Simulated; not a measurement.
Input and command of a plane-wave DFT calculation:

```yaml
crystal:
  lattice:
    - [3.8374127713, 0.0, 0.0]
    - [-1.9187063857, 3.3232969448, 0.0]
    - [0.0, 0.0, 8.9986157273]
  atoms:
    - { symbol: Ba, position: [0.0, 0.0, 0.0] }
    - { symbol: Ba, position: [0.0, 0.0, 0.5] }
    - { symbol: Ag, position: [0.3333333333, 0.6666666667, 0.75] }
    - { symbol: Ag, position: [0.6666666667, 0.3333333333, 0.25] }
    - { symbol: P, position: [0.3333333333, 0.6666666667, 0.25] }
    - { symbol: P, position: [0.6666666667, 0.3333333333, 0.75] }
basis:
  ecutwfc: 420
kpoints:
  mp_grid: { grid: [12, 12, 4] }
hamiltonian:
  xc: pbe
scf:
  occupations: { method: gaussian, width: 0.03 }
output:
  forces: true
  stress: true
  eigenvalues: true
```

```bash
dft run input.yaml --threads 1 --pin off --max-ram 2560MiB --backend cpu --events-out ev --progress --plain --runs-dir out
```

Processor: Arm Neoverse V2, 1 thread, on a host shared with other jobs.

Problem. How long does it run, and how much memory does it take?

Solution. About 14 s on 1 thread of Arm Neoverse V2 (shared host), peak memory 0.49 GiB. It solves 41 bands at 57 k points (the mesh reduced by the symmetry that the task leaves, which can be less than the crystal's) with about 2251 plane waves, in 7 SCF iterations.
